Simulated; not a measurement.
Band structure of SrPb

```
Sr Pb
1.0
     2.50900   -6.11500    0.00000
     2.50900    6.11500    0.00000
     0.00000    0.00000    4.64800
Sr Pb
2 2
Direct
  0.86800 0.13200 0.75000
  0.13200 0.86800 0.25000
  0.57800 0.42200 0.75000
  0.42200 0.57800 0.25000
```

Atoms are numbered in the order listed.

Conventional cell: a = 5.018 Å, b = 12.230 Å, c = 4.648 Å, α = 90.00°, β = 90.00°, γ = 90.00°. Sr (atom 1) has 7 Pb at 3.48 to 3.59 Å and 2 Sr at 3.98 Å as nearest neighbours. Pb (atom 3) has 2 Pb at 3.01 Å as nearest neighbours.

The cell is COD entry 1522514, as deposited and not checked against the literature; nothing was relaxed.

No spin–orbit coupling, which matters for the heavy atoms here.

The calculation used DFT, PBE, all-electron LAPW, scalar-relativistic.

Numerical set-up: a Γ-centred 9×9×9 k mesh, Fermi–Dirac smearing of 0.03 eV, basis error target 1 meV/atom, no spin polarisation.

Points in fractions of the reciprocal vectors of this cell: Γ (0, 0, 0), Y (-0.5, 0.5, 0), C0 (-0.292, 0.708, 0), Σ0 (0.292, 0.292, 0), Z (0, 0, 0.5), A0 (0.292, 0.292, 0.5), E0 (-0.292, 0.708, 0.5), T (-0.5, 0.5, 0.5). The path joins them by straight lines in the order Γ–Y–C0–Σ0–Γ–Z–A0–E0–T; legs that retrace an earlier one aren't tabulated. Energies are in eV from the Fermi level.

Task: Metal or insulator at this level of theory?

Result: No gap opens: metallic or semimetallic.

Task: Tabulate bands 59 to 65, counted from the lowest band of the run, along the path.

Result: 
| k (1/Å) | point | band 59 | band 60 | band 61 | band 62 | band 63 | band 64 | band 65 |
| --- | --- | --- | --- | --- | --- | --- | --- | --- |
| 0.00 | Γ | -2.12 | -1.38 | -1.14 | -0.04 | 0.80 | 0.91 | 1.86 |
| 0.07 |  | -2.09 | -1.37 | -1.15 | -0.04 | 0.82 | 0.87 | 1.78 |
| 0.15 |  | -2.01 | -1.36 | -1.15 | -0.06 | 0.80 | 0.90 | 1.59 |
| 0.22 |  | -1.87 | -1.34 | -1.16 | -0.13 | 0.71 | 1.02 | 1.41 |
| 0.29 |  | -1.69 | -1.31 | -1.18 | -0.28 | 0.58 | 1.19 | 1.40 |
| 0.37 |  | -1.48 | -1.29 | -1.19 | -0.48 | 0.40 | 1.41 | 1.55 |
| 0.44 |  | -1.28 | -1.23 | -1.20 | -0.72 | 0.27 | 1.67 | 1.74 |
| 0.51 | Y | -1.27 | -1.20 | -1.01 | -0.94 | 0.22 | 1.83 | 1.97 |
| 0.59 |  | -1.43 | -1.22 | -0.99 | -0.94 | 0.34 | 1.31 | 1.98 |
| 0.66 |  | -1.77 | -1.26 | -0.94 | -0.94 | 0.59 | 0.76 | 1.93 |
| 0.74 |  | -2.17 | -1.32 | -0.97 | -0.87 | 0.27 | 0.85 | 1.77 |
| 0.81 |  | -2.55 | -1.39 | -1.00 | -0.84 | -0.06 | 1.09 | 1.60 |
| 0.89 |  | -2.89 | -1.46 | -1.05 | -0.98 | -0.13 | 1.32 | 1.45 |
| 0.96 |  | -3.18 | -1.52 | -1.21 | -1.10 | 0.00 | 1.34 | 1.55 |
| 1.03 | C0 | -3.38 | -1.56 | -1.41 | -1.14 | 0.21 | 1.26 | 1.79 |
| 1.11 |  | -3.43 | -1.60 | -1.57 | -1.06 | 0.32 | 1.23 | 1.90 |
| 1.19 |  | -3.43 | -1.81 | -1.57 | -0.97 | 0.45 | 1.20 | 1.95 |
| 1.27 |  | -3.42 | -1.94 | -1.57 | -0.93 | 0.54 | 1.17 | 1.97 |
| 1.35 |  | -3.42 | -1.94 | -1.57 | -0.93 | 0.54 | 1.17 | 1.97 |
| 1.43 |  | -3.43 | -1.81 | -1.57 | -0.97 | 0.45 | 1.20 | 1.95 |
| 1.51 |  | -3.43 | -1.60 | -1.57 | -1.06 | 0.32 | 1.23 | 1.90 |
| 1.59 | Σ0 | -3.38 | -1.56 | -1.41 | -1.14 | 0.21 | 1.26 | 1.79 |
| 1.69 |  | -3.53 | -1.57 | -1.55 | -1.20 | 0.52 | 1.24 | 2.15 |
| 1.80 |  | -3.51 | -1.54 | -1.49 | -1.23 | 0.73 | 1.31 | 2.22 |
| 1.90 |  | -3.34 | -1.46 | -1.25 | -1.25 | 0.71 | 1.48 | 2.09 |
| 2.01 |  | -3.03 | -1.36 | -1.27 | -0.85 | 0.53 | 1.76 | 1.98 |
| 2.11 |  | -2.65 | -1.29 | -1.25 | -0.37 | 0.39 | 1.48 | 2.01 |
| 2.22 |  | -2.29 | -1.34 | -1.17 | -0.07 | 0.53 | 1.07 | 2.05 |
| 2.32 | Γ | -2.12 | -1.38 | -1.14 | -0.04 | 0.80 | 0.91 | 1.86 |
| 2.42 |  | -2.09 | -1.51 | -1.38 | 0.35 | 0.69 | 0.93 | 1.86 |
| 2.51 |  | -2.07 | -1.99 | -1.37 | 0.43 | 0.92 | 0.98 | 1.30 |
| 2.61 |  | -2.51 | -1.84 | -1.36 | 0.11 | 0.45 | 1.11 | 1.19 |
| 2.71 |  | -2.75 | -1.70 | -1.32 | -0.22 | -0.18 | 0.83 | 1.36 |
| 2.80 |  | -2.79 | -1.71 | -1.25 | -0.54 | -0.52 | 0.47 | 1.58 |
| 2.90 |  | -2.64 | -1.99 | -1.15 | -0.78 | -0.50 | 0.11 | 1.84 |
| 3.00 | Z | -2.35 | -2.35 | -0.99 | -0.99 | -0.23 | -0.23 | 2.12 |
| 3.10 |  | -2.33 | -2.33 | -1.06 | -1.06 | -0.19 | -0.19 | 2.14 |
| 3.21 |  | -2.28 | -2.28 | -1.22 | -1.22 | -0.07 | -0.07 | 2.17 |
| 3.31 |  | -2.21 | -2.21 | -1.41 | -1.41 | 0.09 | 0.09 | 2.12 |
| 3.42 |  | -2.16 | -2.16 | -1.58 | -1.58 | 0.27 | 0.27 | 2.04 |
| 3.52 |  | -2.18 | -2.18 | -1.67 | -1.67 | 0.42 | 0.42 | 2.10 |
| 3.62 |  | -2.30 | -2.30 | -1.67 | -1.67 | 0.55 | 0.55 | 2.34 |
| 3.73 | A0 | -2.50 | -2.50 | -1.58 | -1.58 | 0.70 | 0.70 | 2.47 |
| 3.81 |  | -2.43 | -2.43 | -1.60 | -1.60 | 0.58 | 0.58 | 2.58 |
| 3.89 |  | -2.37 | -2.37 | -1.59 | -1.59 | 0.41 | 0.41 | 2.76 |
| 3.97 |  | -2.34 | -2.34 | -1.57 | -1.57 | 0.30 | 0.30 | 2.88 |
| 4.05 |  | -2.34 | -2.34 | -1.57 | -1.57 | 0.30 | 0.30 | 2.88 |
| 4.13 |  | -2.37 | -2.37 | -1.59 | -1.59 | 0.41 | 0.41 | 2.76 |
| 4.20 |  | -2.43 | -2.43 | -1.60 | -1.60 | 0.58 | 0.58 | 2.58 |
| 4.28 | E0 | -2.50 | -2.50 | -1.58 | -1.58 | 0.70 | 0.70 | 2.47 |
| 4.36 |  | -2.66 | -2.66 | -1.48 | -1.48 | 0.85 | 0.85 | 2.29 |
| 4.43 |  | -2.82 | -2.82 | -1.36 | -1.36 | 1.06 | 1.06 | 2.03 |
| 4.51 |  | -2.96 | -2.96 | -1.21 | -1.21 | 1.30 | 1.30 | 1.76 |
| 4.58 |  | -3.08 | -3.08 | -1.05 | -1.05 | 1.45 | 1.45 | 1.64 |
| 4.66 |  | -3.17 | -3.17 | -0.90 | -0.90 | 1.25 | 1.25 | 1.96 |
| 4.73 |  | -3.23 | -3.23 | -0.79 | -0.79 | 1.09 | 1.09 | 2.33 |
| 4.80 | T | -3.25 | -3.25 | -0.74 | -0.74 | 1.03 | 1.03 | 2.70 |

Run time: the run behind this (4 atoms in its input) took 2.9 min (wall time) on one thread of Intel Xeon 6975P-C (Granite Rapids), with a peak memory of 1.4 GiB. Command: `dft run input.yaml --threads 1 --pin off --max-ram 4096MiB --backend cpu --events-out ev --progress --plain --runs-dir out`. The host was shared with other jobs. The program was a development build.
